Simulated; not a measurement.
Does relaxation matter for the field gradients of HgH2SeO5?

Start: a COD entry.

Space group P2_1/c (No. 14); a = 7.7446, b = 7.7174, c = 8.2481 Å, β = 119.96°.

| site | Wyckoff | site symmetry | x | y | z |
| --- | --- | --- | --- | --- | --- |
| Hg | 4e | 1 | 0.2017 | 0.2314 | 0.2577 |
| H5 | 4e | 1 | 0.4158 | 0.0659 | 0.6173 |
| H9 | 4e | 1 | 0.2052 | 0.9811 | 0.5212 |
| Se | 4e | 1 | 0.2630 | 0.6141 | 0.5159 |
| O17 | 4e | 1 | 0.2730 | 0.0935 | 0.5429 |
| O21 | 4e | 1 | 0.4509 | 0.6952 | 0.5071 |
| O25 | 4e | 1 | 0.3447 | 0.5054 | 0.7132 |
| O29 | 4e | 1 | 0.1188 | 0.4880 | 0.3382 |
| O33 | 4e | 1 | 0.1122 | 0.7705 | 0.5052 |

One atom of each set is listed.

All values are calculated (DFT, PBE, plane waves and PAW, scalar-relativistic, 420 eV cutoff, Γ-centred 4×3×3 k-points, Fermi–Dirac smearing 0.02 eV), not measured.

The largest force at the start is 1.2 eV/Å. Relaxing the ions at fixed cell moves them by 0.111 Å at most (atom 32, O) and 0.065 Å rms.

```tsv
site	moved (Å)	first shell before	first shell after	V_zz before (10²¹ V/m²)	η before
Hg	0.023	6 O at 2.26–2.50 Å	7 O at 2.31–2.81 Å	13.89	0.71
H5	0.045	1 O at 0.98 Å	1 O at 1.00 Å	3.36	0.08
H9	0.040	1 O at 0.98 Å	1 O at 1.01 Å	3.38	0.10
Se	0.031	4 O at 1.62–1.65 Å	4 O at 1.64–1.68 Å	-2.74	0.60
O17	0.034	2 H at 0.98 Å, angle 105°	2 H at 1.00–1.01 Å, angle 104°	-9.18	0.97
O21	0.078	1 Se at 1.62 Å	1 Se at 1.64 Å	17.48	0.17
O25	0.069	1 Se at 1.65 Å, 1 Hg at 2.26 Å; also 1 H at 1.74 Å	1 Se at 1.68 Å; also 1 H at 1.64 Å	16.18	0.45
O29	0.111	1 Se at 1.65 Å, 1 Hg at 2.28 Å, angle 127°	1 Se at 1.68 Å	16.25	0.36
O33	0.092	1 Se at 1.65 Å; also 1 H at 1.76 Å	1 Se at 1.68 Å; also 1 H at 1.66 Å	15.46	0.39
```

**Question.** What are V_zz and η after the relaxation?

**Answer.** 

```tsv
site	V_zz after	η after	change of V_zz
Hg	11.78	0.69	-2.11
H5	2.77	0.09	-0.59
H9	2.74	0.11	-0.64
Se	-2.55	0.60	+0.19
O17	8.13	0.99	–
O21	18.30	0.19	+0.82
O25	16.97	0.46	+0.79
O29	16.85	0.40	+0.60
O33	16.29	0.36	+0.83
```

The largest change of V_zz along a kept axis is on Hg, from 13.89 to 11.78. In per cent, |V_zz| changes by -15 on Hg, -19 to -18 on H, -7 on Se, +4 to +5 on O (all sites that start above 0.5, bar those whose gradient vanishes or changes sign or whose main axis turns by over 40°). On O17 the largest principal value lies along another axis in the second run, so the two V_zz can't be compared directly. The bonds to hydrogen get longer (H–O from 0.98 to 1.00 Å), and the gradient at hydrogen falls steeply with it.

Spin–orbit coupling is left out, which by the program's warning shifts gradients at and beside heavy atoms such as Hg by some per cent, and by up to a factor of two. The lattice is static: at room temperature water may turn and average the couplings of its hydrogen.

Of two timed runs behind this (inputs of 36 atoms), the shorter took 35 s of wall time and the longer 3.2 min, on 4 threads of Arm Neoverse V2. Launch command: `dft run input.yaml --threads 4 --pin off --max-ram 8192MiB --backend cpu --events-out ev --progress --plain --runs-dir out`. The hosts were shared, and the program was a development build.
